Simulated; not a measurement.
# Calculated V-51 NMR of the central transition for VOF3

Cell: a Materials Project structure (computed, not necessarily an observed phase), atoms as given.

Space group P-1 (No. 2); a = 5.2922, b = 5.4995, c = 9.3305 Å, α = 88.82°, β = 89.93°, γ = 88.91°.

```csv
site,Wyckoff,site symmetry,x,y,z
V1,2i,1,0.5683,0.7705,0.2505
V2,1g,-1,0.0000,0.5000,0.5000
V4,1a,-1,0.0000,0.0000,0.0000
O5,2i,1,0.7222,0.9477,0.1253
O6,2i,1,0.8017,0.6986,0.3722
F9,2i,1,0.6094,0.0078,0.6560
F10,2i,1,0.2023,0.8068,0.1190
F11,2i,1,0.0862,0.7612,0.5965
F12,2i,1,0.9174,0.7393,0.9026
F13,2i,1,0.2795,0.5389,0.3838
F14,2i,1,0.4413,0.5070,0.8402
```

One atom of each set is listed.

Computed with an electronic-structure code: DFT, r2SCAN, plane waves and PAW, scalar-relativistic, 500 eV cutoff, Γ-centred 4×4×3 k-points, Fermi–Dirac smearing 0.02 eV.

V-51 has I = 7/2 and Q = -52.00 mb (Pyykkö 2018); at 16.4 T its Larmor frequency is ν₀ = 183.9 MHz. Only the quadrupole interaction is simulated: positions count from each site's isotropic chemical shift, and J coupling is left out, as are shift anisotropy and dipolar coupling, which fast spinning averages.

Problem. Simulate the second-order pattern (fast magic-angle spinning, Gaussian broadening 0.05 kHz) of site V4 (4 F at 1.78–1.85 Å, 2 O at 1.90 Å).

Solution. The calculation gives C_Q = 8.35 MHz and η = 0.15, so ν_Q = 0.597 MHz and the centre of gravity lies at -5.30 ppm (-0.975 kHz).

offset (kHz), height and a bar:
```
   -2.542          0 
   -2.480          0 
   -2.417          4 #
   -2.355          6 ##
   -2.293          7 ##
   -2.230          7 ##
   -2.168          7 ##
   -2.106          7 ##
   -2.043          7 ##
   -1.981          7 ##
   -1.919          8 ##
   -1.856          8 ##
   -1.794          8 ##
   -1.732          8 ##
   -1.670          9 ###
   -1.607         34 ##########
   -1.545         55 #################
   -1.483         76 #######################
   -1.420         90 ###########################
   -1.358         66 ####################
   -1.296         57 #################
   -1.233         52 ################
   -1.171         50 ###############
   -1.109         48 ###############
   -1.046         48 ##############
   -0.984         47 ##############
   -0.922         48 ##############
   -0.859         49 ###############
   -0.797         50 ###############
   -0.735         53 ################
   -0.672         56 #################
   -0.610         62 ###################
   -0.548         72 ######################
   -0.485         98 #############################
   -0.423        100 ##############################
   -0.361         75 #######################
   -0.298         62 ###################
   -0.236         18 #####
   -0.174          0 
   -0.112          0
```

At this cell the r2SCAN pressure is -8 GPa, so with r2SCAN the cell would shrink if it were relaxed. The entry's cell may itself be off. The largest force is 1.2 eV/Å, so the atoms aren't at the calculated equilibrium and relaxing them would move these values.

Time and hardware: the run behind this (20 atoms in its input) took 73 s (wall time) on one thread of Intel Xeon 6975P-C (Granite Rapids). The command was `dft run input.yaml --threads 1 --pin off --max-ram 2560MiB --backend cpu --events-out ev --progress --plain --runs-dir out`. The host was shared with other jobs. The program was a development build.
